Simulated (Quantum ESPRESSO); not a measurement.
# GaAs (P6_3mc) in Quantum ESPRESSO: relaxation of cell and atoms with PBEsol+D4

Aim: the relaxation of cell and atoms of GaAs with PBEsol+D4.

Everything below comes from runs of Quantum ESPRESSO 7.5. Logs are shortened: lines on timing, memory, paths and dates and some standing lists are left out, and cuts for length are marked.

**1. The crystal as given**

Symmetry: P6_3mc, No. 186, hexagonal system. Conventional cell: a = 3.994 Å, b = 3.994 Å, c = 6.586 Å, α = 90.00°, β = 90.00°, γ = 120.00°. As (site symmetry 3m) has 4 Ga at 2.45 to 2.46 Å as nearest neighbours. Ga (site symmetry 3m) has 4 As at 2.45 to 2.46 Å as nearest neighbours.

Measurements of this composition are mostly on another form, of space group No. 216.

**2. Relaxation of cell and atoms, PBEsol+D4**

File run.py:

```python
import numpy as np
from ase.calculators.espresso import Espresso, EspressoProfile
from ase.io import read

atoms = read('GaAs.cif')

input_data = {
    'control': {'calculation': 'scf', 'prefix': 'pwscf', 'outdir': './tmp', 'tprnfor': True, 'tstress': True, 'disk_io': 'low'},
    'system': {'ecutwfc': 84.0, 'nbnd': 38, 'occupations': 'smearing', 'smearing': 'fd', 'degauss': 0.00367493},
    'electrons': {'conv_thr': 8e-10, 'electron_maxstep': 120, 'mixing_beta': 0.5},
}
pseudopotentials = {'Ga': 'Ga.upf', 'As': 'As.upf'}
profile = EspressoProfile(command='pw.x', pseudo_dir='pseudo')
dft = Espresso(profile=profile, input_data=input_data, pseudopotentials=pseudopotentials, kpts=(7, 7, 3), koffset=(0, 0, 0))
from ase.calculators.mixing import SumCalculator
from dftd4.ase import DFTD4
d4 = DFTD4(method='pbesol')
atoms.calc = SumCalculator([dft, d4])

from ase.optimize import FIRE
from ase.filters import FrechetCellFilter
done = FIRE(FrechetCellFilter(atoms), trajectory='opt.traj').run(fmax=0.02, steps=30)
print('converged', done)
print('cell (A)', np.round(atoms.cell.cellpar(), 5))
print(f'energy {atoms.get_potential_energy():.8f} eV')
print('forces (eV/A)')
print(np.round(atoms.get_forces(), 6))
print('stress (eV/A^3, Voigt)')
print(np.round(atoms.get_stress(), 8))
print(f'Fermi level {dft.get_fermi_level():.4f} eV')
print(f'D4 part {d4.get_potential_energy(atoms):.8f} eV')
atoms.write('final.traj')
```

File GaAs.cif:

```cif
data_GaAs
_cell_length_a 3.99359044
_cell_length_b 3.99359044
_cell_length_c 6.58610919
_cell_angle_alpha 90.00000000
_cell_angle_beta 90.00000000
_cell_angle_gamma 120.00000000
_space_group_name_H-M_alt 'P1'
_space_group_name_Hall 'P 1'
_space_group_IT_number 1
loop_
_space_group_symop_operation_xyz
'x,y,z'
loop_
_atom_site_label
_atom_site_type_symbol
_atom_site_symmetry_multiplicity
_atom_site_Wyckoff_symbol
_atom_site_fract_x
_atom_site_fract_y
_atom_site_fract_z
_atom_site_occupancy
As1 As 1 a 0.6666666667 0.3333333333 0.8740159000 1
As2 As 1 a 0.3333333333 0.6666666667 0.3740159000 1
Ga1 Ga 1 a 0.6666666667 0.3333333333 0.4999841000 1
Ga2 Ga 1 a 0.3333333333 0.6666666667 0.9999841000 1
```

Potentials or basis: PseudoDojo 0.4.1 SR PBEsol standard.

Launch:

```bash
$ OMP_NUM_THREADS=1 python run.py
```

Log:

```text
Step          Energy          fmax
FIRE:    0    -9922.573019        0.264736
FIRE:    1    -9922.574937        0.245401
FIRE:    2    -9922.578247        0.207684
FIRE:    3    -9922.581999        0.153934
FIRE:    4    -9922.585064        0.090748
FIRE:    5    -9922.586547        0.021136
[... 8 lines left out ...]
FIRE:   14    -9922.586531        0.022392
FIRE:   15    -9922.586585        0.012762
converged True
cell (A) [  3.95726   3.95726   6.52657  90.       90.      120.     ]
energy -9922.58658487 eV
forces (eV/A)
[[ 0.       -0.       -0.000467]
 [-0.        0.       -0.000467]
 [ 0.       -0.        0.000467]
 [-0.        0.        0.000467]]
stress (eV/A^3, Voigt)
[-0.00048213 -0.00048213 -0.00057675  0.         -0.          0.        ]
Fermi level 9.3826 eV
D4 part -0.98018594 eV
```

espresso.pwi:

```text
&CONTROL
   calculation      = 'scf'
   tstress          = .true.
   tprnfor          = .true.
   outdir           = './tmp'
   prefix           = 'pwscf'
   disk_io          = 'low'
   pseudo_dir       = 'pseudo'
/
&SYSTEM
   nbnd             = 38
   ecutwfc          = 84.0
   occupations      = 'smearing'
   degauss          = 0.00367493
   smearing         = 'fd'
   ntyp             = 2
   nat              = 4
   ibrav            = 0
/
&ELECTRONS
   electron_maxstep = 120
   conv_thr         = 8e-10
   mixing_beta      = 0.5
/
&IONS
/
&CELL
/
&FCP
/
&RISM
/
ATOMIC_SPECIES
As 74.921595 As.upf
Ga 69.723 Ga.upf

K_POINTS automatic
7 7 3  0 0 0

CELL_PARAMETERS angstrom
3.95726344273233 -0.00000000119384 -0.00000000000000
-1.97863172240006 3.42709067027674 0.00000000000000
-0.00000000000000 0.00000000000000 6.52657394881430

ATOMIC_POSITIONS angstrom
As 1.9786317212 1.1423635558 5.7033713378  
As -0.0000000009 2.2847271132 2.4400843634  
Ga 1.9786317212 1.1423635558 3.2641412679  
Ga -0.0000000009 2.2847271132 6.5274282423
```

espresso.pwo:

```text
This program is part of the open-source Quantum ESPRESSO suite
     for quantum simulation of materials; please cite
         "P. Giannozzi et al., J. Phys.:Condens. Matter 21 395502 (2009);
         "P. Giannozzi et al., J. Phys.:Condens. Matter 29 465901 (2017);
         "P. Giannozzi et al., J. Chem. Phys. 152 154105 (2020);
     in publications or presentations arising from this work. More details at

Warning: card &CELL ignored
Warning: card &FCP ignored
Warning: card &RISM ignored

     Message from routine setup:
     using ibrav=0 with symmetry is DISCOURAGED, use correct ibrav instead

     G-vector sticks info
     --------------------
     sticks:   dense  smooth     PW     G-vecs:    dense   smooth      PW
     Sum        1285    1285    361                62051    62051    9171

     Using Slab Decomposition

     bravais-lattice index     =            0
     lattice parameter (alat)  =       7.4781  a.u.
     unit-cell volume          =     597.3136 (a.u.)^3
     number of atoms/cell      =            4
     number of atomic types    =            2
     number of electrons       =        56.00
     number of Kohn-Sham states=           38
     kinetic-energy cutoff     =      84.0000  Ry
     charge density cutoff     =     336.0000  Ry
     scf convergence threshold =      8.0E-10
     mixing beta               =       0.5000
     number of iterations used =            8  plain     mixing
     Exchange-correlation= PBESOL
                           (   1   4  10   8   0   0   0)

     celldm(1)=   7.478144  celldm(2)=   0.000000  celldm(3)=   0.000000
     celldm(4)=   0.000000  celldm(5)=   0.000000  celldm(6)=   0.000000

     crystal axes: (cart. coord. in units of alat)
               a(1) = (   1.000000  -0.000000  -0.000000 )
               a(2) = (  -0.500000   0.866025   0.000000 )
               a(3) = (  -0.000000   0.000000   1.649264 )

     reciprocal axes: (cart. coord. in units 2 pi/alat)
               b(1) = (  1.000000  0.577350  0.000000 )
               b(2) = (  0.000000  1.154701  0.000000 )
               b(3) = (  0.000000  0.000000  0.606331 )

     PseudoPot. # 1 for As read from file:
     As.upf
     Pseudo is Norm-conserving + core correction, Zval = 15.0
     Generated using ONCVPSP code by D. R. Hamann
     Using radial grid of 1342 points,  6 beta functions with:
                l(1) =   0
                l(2) =   0
                l(3) =   1
                l(4) =   1
                l(5) =   2
                l(6) =   2

     PseudoPot. # 2 for Ga read from file:
     Ga.upf
     Pseudo is Norm-conserving + core correction, Zval = 13.0
     Generated using ONCVPSP code by D. R. Hamann
     Using radial grid of 1902 points,  6 beta functions with:
                l(1) =   0
                l(2) =   0
                l(3) =   1
                l(4) =   1
                l(5) =   2
                l(6) =   2

     atomic species   valence    mass     pseudopotential
     As               15.00    74.92159     As( 1.00)
     Ga               13.00    69.72300     Ga( 1.00)

     12 Sym. Ops. (no inversion) found ( 6 have fractional translation)

   Cartesian axes

     site n.     atom                  positions (alat units)
         1        As     tau(   1) = (   0.5000000   0.2886751   1.4412413  )
         2        As     tau(   2) = (  -0.0000000   0.5773503   0.6166090  )
         3        Ga     tau(   3) = (   0.5000000   0.2886751   0.8248481  )
         4        Ga     tau(   4) = (  -0.0000000   0.5773503   1.6494803  )

     number of k points=    16  Fermi-Dirac smearing, width (Ry)=  0.0037
                       cart. coord. in units 2pi/alat
        k(    1) = (   0.0000000   0.0000000   0.0000000), wk =   0.0136054
        k(    2) = (   0.0000000   0.0000000   0.2021103), wk =   0.0272109
        k(    3) = (   0.0000000   0.1649572   0.0000000), wk =   0.0816327
        k(    4) = (   0.0000000   0.1649572   0.2021103), wk =   0.1632653
        k(    5) = (   0.0000000   0.3299144   0.0000000), wk =   0.0816327
        k(    6) = (   0.0000000   0.3299144   0.2021103), wk =   0.1632653
[... 8 lines left out ...]
        k(   15) = (   0.2857143   0.4948717   0.0000000), wk =   0.0816327
        k(   16) = (   0.2857143   0.4948717   0.2021103), wk =   0.1632653

     Dense  grid:    62051 G-vectors     FFT dimensions: (  45,  45,  72)

     Initial potential from superposition of free atoms

     starting charge      55.9947, renormalised to      56.0000
     Starting wfcs are   36 randomized atomic wfcs +    2 random wfcs

     Self-consistent Calculation

     iteration #  1     ecut=    84.00 Ry     beta= 0.50
     Davidson diagonalization with overlap
     ethr =  1.00E-02,  avg # of iterations =  4.9

     Threshold (ethr) on eigenvalues was too large:
     Diagonalizing with lowered threshold

     Davidson diagonalization with overlap
     ethr =  1.65E-04,  avg # of iterations =  3.7

     total energy              =    -729.21441222 Ry
     estimated scf accuracy    <       0.09339809 Ry

     iteration #  2     ecut=    84.00 Ry     beta= 0.50
     Davidson diagonalization with overlap
     ethr =  1.67E-04,  avg # of iterations =  2.0

     total energy              =    -729.22430978 Ry
     estimated scf accuracy    <       0.01033669 Ry

     iteration #  3     ecut=    84.00 Ry     beta= 0.50
     Davidson diagonalization with overlap
     ethr =  1.85E-05,  avg # of iterations =  5.4

     total energy              =    -729.22459987 Ry
     estimated scf accuracy    <       0.00149190 Ry

     iteration #  4     ecut=    84.00 Ry     beta= 0.50
     Davidson diagonalization with overlap
     ethr =  2.66E-06,  avg # of iterations =  5.4

     total energy              =    -729.22467850 Ry
     estimated scf accuracy    <       0.00003568 Ry

     iteration #  5     ecut=    84.00 Ry     beta= 0.50
     Davidson diagonalization with overlap
     ethr =  6.37E-08,  avg # of iterations =  2.0

     total energy              =    -729.22468363 Ry
     estimated scf accuracy    <       0.00000188 Ry

     iteration #  6     ecut=    84.00 Ry     beta= 0.50
     Davidson diagonalization with overlap
     ethr =  3.36E-09,  avg # of iterations =  2.0

     total energy              =    -729.22468385 Ry
     estimated scf accuracy    <       0.00000016 Ry

     iteration #  7     ecut=    84.00 Ry     beta= 0.50
     Davidson diagonalization with overlap
     ethr =  2.78E-10,  avg # of iterations =  2.2

     total energy              =    -729.22468390 Ry
     estimated scf accuracy    <       0.00000001 Ry

     iteration #  8     ecut=    84.00 Ry     beta= 0.50
     Davidson diagonalization with overlap
     ethr =  2.08E-11,  avg # of iterations =  2.4

     End of self-consistent calculation

          k = 0.0000 0.0000 0.0000 (  7691 PWs)   bands (ev):

   -26.2814 -26.2812 -26.2775 -26.2775 -26.2770 -26.2770 -26.2674 -26.2674
   -26.2668 -26.2668  -5.9751  -5.8878  -5.8845  -5.8845  -5.8708  -5.8708
    -5.8109  -5.8109  -5.7974  -5.7974  -3.9479  -2.1275   2.1618   7.7689
     7.7689   8.8682   9.0698   9.0698   9.6661   9.7672  12.5150  12.5150
    12.9013  14.4777  14.4777  16.2226  17.0796  17.0796

          k = 0.0000 0.0000 0.2021 (  7746 PWs)   bands (ev):

   -26.2814 -26.2812 -26.2774 -26.2774 -26.2771 -26.2771 -26.2673 -26.2673
   -26.2670 -26.2670  -5.9551  -5.9119  -5.8817  -5.8817  -5.8748  -5.8748
    -5.8069  -5.8069  -5.8002  -5.8002  -3.6205  -2.7697   3.4502   6.1489
     8.0322   8.0322   8.6649   8.6649  10.1187  10.9108  12.9219  12.9219
    13.5156  13.8388  13.8388  16.3378  16.8878  18.1081

          k = 0.0000 0.1650 0.0000 (  7735 PWs)   bands (ev):

   -26.2813 -26.2811 -26.2776 -26.2774 -26.2770 -26.2768 -26.2674 -26.2673
   -26.2669 -26.2666  -5.9816  -5.9047  -5.8827  -5.8797  -5.8645  -5.8645
    -5.8133  -5.8106  -5.8009  -5.7963  -3.7274  -1.9596   2.2685   6.2372
     7.1205   7.3653   8.5751   8.7833  10.8043  11.0520  12.5003  12.9869
    13.2826  14.5726  15.2843  15.6432  16.7885  17.0462

          k = 0.0000 0.1650 0.2021 (  7754 PWs)   bands (ev):

   -26.2812 -26.2811 -26.2774 -26.2772 -26.2772 -26.2769 -26.2673 -26.2671
   -26.2670 -26.2668  -5.9639  -5.9264  -5.8770  -5.8763  -5.8687  -5.8686
    -5.8100  -5.8067  -5.8038  -5.7995  -3.4092  -2.5810   3.4523   5.6989
     6.6365   7.6450   7.7453   8.3303  11.0889  11.7433  12.5698  13.5307
    13.6236  13.8462  14.5986  16.0829  17.0934  17.7438
[... 75 lines left out ...]
   -26.2806 -26.2806 -26.2775 -26.2773 -26.2769 -26.2765 -26.2672 -26.2671
   -26.2664 -26.2662  -5.9959  -5.9848  -5.8609  -5.8593  -5.8497  -5.8463
    -5.8161  -5.8102  -5.8015  -5.7967  -1.8528  -1.4959   2.0643   2.5095
     5.4390   6.3654   6.3728   7.2131  10.7594  11.5929  12.6584  13.1109
    13.5919  16.2676  16.7707  18.1392  18.9011  19.0861

          k = 0.2857 0.4949 0.0000 (  7785 PWs)   bands (ev):

   -26.2804 -26.2804 -26.2774 -26.2774 -26.2771 -26.2765 -26.2671 -26.2669
   -26.2666 -26.2663  -5.9982  -5.9847  -5.8715  -5.8531  -5.8435  -5.8429
    -5.8134  -5.8132  -5.8064  -5.7968  -1.9000  -1.3278   2.3509   3.0718
     4.5263   5.4001   6.3024   6.3470  11.2799  13.4081  13.7967  14.5609
    15.3142  15.4509  16.3714  16.5542  17.3885  17.8849

          k = 0.2857 0.4949 0.2021 (  7777 PWs)   bands (ev):

   -26.2805 -26.2805 -26.2773 -26.2773 -26.2770 -26.2767 -26.2670 -26.2669
   -26.2666 -26.2664  -5.9926  -5.9857  -5.8627  -5.8549  -5.8498  -5.8479
    -5.8122  -5.8103  -5.8044  -5.8017  -1.7454  -1.4509   2.1926   2.5470
     4.8553   5.6946   6.4660   7.1655  11.3322  12.0069  12.6649  14.5830
    14.5830  15.4562  16.0897  16.1979  18.0537  18.9489

     the Fermi energy is     9.3826 ev

!    total energy              =    -729.22468390 Ry
     estimated scf accuracy    <          7.6E-10 Ry
     smearing contrib. (-TS)   =      -0.00000279 Ry
     internal energy E=F+TS    =    -729.22468111 Ry

     The total energy is F=E-TS. E is the sum of the following terms:
     one-electron contribution =    -381.36018250 Ry
     hartree contribution      =     228.02932165 Ry
     xc contribution           =    -176.98193964 Ry
     ewald contribution        =    -398.91188063 Ry

     convergence has been achieved in   8 iterations

     Forces acting on atoms (cartesian axes, Ry/au):

     atom    1 type  1   force =     0.00000000    0.00000000   -0.00008341
     atom    2 type  1   force =     0.00000000   -0.00000000   -0.00008341
     atom    3 type  2   force =    -0.00000000   -0.00000000    0.00008341
     atom    4 type  2   force =    -0.00000000   -0.00000000    0.00008341

     Total force =     0.000167     Total SCF correction =     0.000065
     SCF correction compared to forces is large: reduce conv_thr to get better values

     Computing stress (Cartesian axis) and pressure

          total   stress  (Ry/bohr**3)                   (kbar)     P=       17.40
   0.00011777   0.00000000  -0.00000000           17.32        0.00       -0.00
   0.00000000   0.00011777  -0.00000000            0.00       17.32       -0.00
  -0.00000000  -0.00000000   0.00011937           -0.00       -0.00       17.56

=------------------------------------------------------------------------------=
   JOB DONE.
=------------------------------------------------------------------------------=
```

It took 21 min on 1 thread of Arm Neoverse V1, shared host; peak memory 0.17 GiB.

What came out:

| Item | Value |
| --- | --- |
| Free energy | -9922.5875 eV |
| Relaxed volume | 22.13 Å³/atom |
| Relaxed cell | a = 3.957 Å, b = 3.957 Å, c = 6.527 Å, α = 90.00°, β = 90.00°, γ = 120.00° |
| Space group after relaxing (to 0.05 Å) | P6_3mc (No. 186) |
| Energy gained by relaxing | 3.4 meV/atom |
| Ionic steps | 16 |
| Pressure after relaxing | 0.1 GPa |
| Band gap on the k mesh | 0.60 eV, direct |
| Dispersion energy per atom | -0.245 eV |

Step by step:
```tsv
step	energy change (eV)	largest force (eV/Å)	pressure (GPa)	volume (Å³)
1	0.0000	0.0086	-1.82	90.97
2	-0.0019	0.0075	-1.69	90.79
3	-0.0052	0.0053	-1.44	90.45
4	-0.0090	0.0026	-1.09	89.98
5	-0.0120	0.0005	-0.64	89.40
6	-0.0135	0.0017	-0.13	88.77
7	-0.0130	0.0006	0.40	88.14
8	-0.0130	0.0006	0.39	88.15
9	-0.0131	0.0004	0.38	88.16
10	-0.0131	0.0004	0.35	88.19
11	-0.0132	0.0002	0.33	88.22
12	-0.0133	0.0000	0.29	88.27
13	-0.0134	0.0001	0.25	88.32
14	-0.0134	0.0003	0.20	88.37
15	-0.0135	0.0003	0.15	88.44
16	-0.0136	0.0005	0.08	88.51
```

Final structure:
```cif
data_structure
_symmetry_space_group_name_H-M 'P 1'
_symmetry_Int_Tables_number 1
_cell_length_a 3.9573
_cell_length_b 3.9573
_cell_length_c 6.5266
_cell_angle_alpha 90.000
_cell_angle_beta 90.000
_cell_angle_gamma 120.000
_cell_volume 88.51
loop_
_atom_site_label
_atom_site_type_symbol
_atom_site_fract_x
_atom_site_fract_y
_atom_site_fract_z
_atom_site_occupancy
As1 As 0.66667 0.33333 0.87387 1
As2 As 0.33333 0.66667 0.37387 1
Ga1 Ga 0.66667 0.33333 0.50013 1
Ga2 Ga 0.33333 0.66667 0.00013 1
```

Levels at points of the mesh, in eV from the valence-band top:
| k point | band 26 | band 27 | band 28 | band 29 | band 30 | band 31 |
| --- | --- | --- | --- | --- | --- | --- |
| (0.00, 0.00, 0.00) | -0.20 | 0.00 | 0.00 | 0.60 | 0.70 | 3.45 |

Caveat: an odd mesh through Γ misses points on the zone boundary, where band edges often lie.
